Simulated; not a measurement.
**Relaxing MgF₂**

Theory: DFT PBE, scalar-relativistic, plane waves, PAW.

The start is a database structure of MgF₂, space group P4_2/mnm (No. 136).

Input of the last, converged step (default PAW datasets):

```yaml
crystal:
  lattice:
    - [4.6955209497, 0.0, 0.0]
    - [0.0, 4.6955209497, 0.0]
    - [0.0, 0.0, 3.092904513]
  atoms:
    - { symbol: Mg, position: [0.5, 0.5, 0.5] }
    - { symbol: Mg, position: [0.0, 0.0, 0.0] }
    - { symbol: F, position: [0.6965388407, 0.6965388407, 0.0] }
    - { symbol: F, position: [0.8034611593, 0.1965388407, 0.5] }
    - { symbol: F, position: [0.3034611593, 0.3034611593, 0.0] }
    - { symbol: F, position: [0.1965388407, 0.8034611593, 0.5] }
basis:
  ecutwfc: 420
kpoints:
  mp_grid: { grid: [6, 6, 8] }
hamiltonian:
  xc: pbe
scf:
  occupations: { method: gaussian, width: 0.02 }
output:
  forces: true
  stress: true
  eigenvalues: true
relax:
  adjacent_minimum: "off"
  f_tol: 0.01
  max_steps: 80
  cell: { stress_tol: 0.05 }
```

Launched as:

```bash
dft run input.yaml --threads 1 --pin off --max-ram 2560MiB --backend cpu --events-out ev --progress --plain --runs-dir out
```

It took 19 s on 1 thread of Arm Neoverse V1, with other jobs on the host, peak memory 0.36 GiB.

End of the output:

```
SCF converged after 5 iterations
Free energy (F): -7091.110494 eV
Harris-Foulkes:  -7091.110494 eV  (|F-HF|=7.19e-11)
Internal energy: -7091.110494 eV  (E = F + TS)
E sigma→0 (E₀):  -7091.110494 eV
Fermi energy:    5.430146 eV
--- Per-component energies (eV) ---
  E_band       = -839.121346
  E_kinetic    = 985.186203
  E_local      = -5388.769710  (includes V_loc(G=0)·N_el)
  E_nonlocal   = 483.615870
  E_hartree    = 1944.971464
  E_xc         = -380.239241
  E_vxc        = -487.830395  (∫ρ·V_xc dr)
  E_paw        = -1387.946286  (= ΣΔE_a)
  E_vpaw       = -321.274834  (= ΣTr[D̂ρ^β])
  E_aug_tail   = 0.008441  (compensation charges beyond the density's cutoff)
  E_ewald      = -3347.937235
  E_smearing   =  0.000000  (= −TS)
  E_closure    = 0.000000  (closes the sum)
  Σ components = -7091.110494   (vs F -7091.110494, Δ=0.00e0)
--- Forces (eV/Å), atoms counted from 1 ---
  atom   1  Mg     0.00000000     0.00000000     0.00000000
  atom   2  Mg     0.00000000     0.00000000     0.00000000
  atom   3  F     -0.00083329    -0.00083329     0.00000000
  atom   4  F      0.00083329    -0.00083329     0.00000000
  atom   5  F      0.00083329     0.00083329     0.00000000
  atom   6  F     -0.00083329     0.00083329     0.00000000
  max |Σ_I F_I| component: 3.25e-19 eV/Å
--- Stress (GPa, compression-positive) ---
        0.010915       0.000000       0.000000
        0.000000       0.010915       0.000000
        0.000000       0.000000      -0.007279
  P = ⅓ Tr σ = 0.0049 GPa (0.049 kbar)
--- Relaxed structure (3 steps of the walk, 3 accepted, 1 SCFs on fresh bases) ---
  F+E_penalty+E_count = -7091.11049417 eV   max|allowed force component| = 8.333e-4 eV/Å   (the final SCF, on the basis selected at the relaxed cell)
  cell:  # Å, volume = 68.2670 Å³
    - [4.697940, 0.000000, 0.000000]
    - [0.000000, 4.697940, 0.000000]
    - [0.000000, 0.000000, 3.093112]
  atoms:
    - { symbol: Mg, position: [0.500000, 0.500000, 0.5] }
    - { symbol: Mg, position: [0.000000, 0.000000, 0.000000] }
    - { symbol: F, position: [0.696443, 0.696443, 0.000000] }
    - { symbol: F, position: [0.803557, 0.196443, 0.5] }
    - { symbol: F, position: [0.303557, 0.303557, 0.000000] }
    - { symbol: F, position: [0.196443, 0.803557, 0.5] }
```

Absolute energies hang on the potentials; compare differences alone.

The result has space group P4_2/mnm (No. 136). Mg has 6 F at 2.02 Å; F has 3 Mg at 2.02 Å.

Against the elements it lies at -3.522 eV/atom. The zero of energy is the elements' standard structures at the same level (F₂ as a molecule); no fitted shifts are applied.

Symmetry constrained the relaxation, so the result can be a saddle point.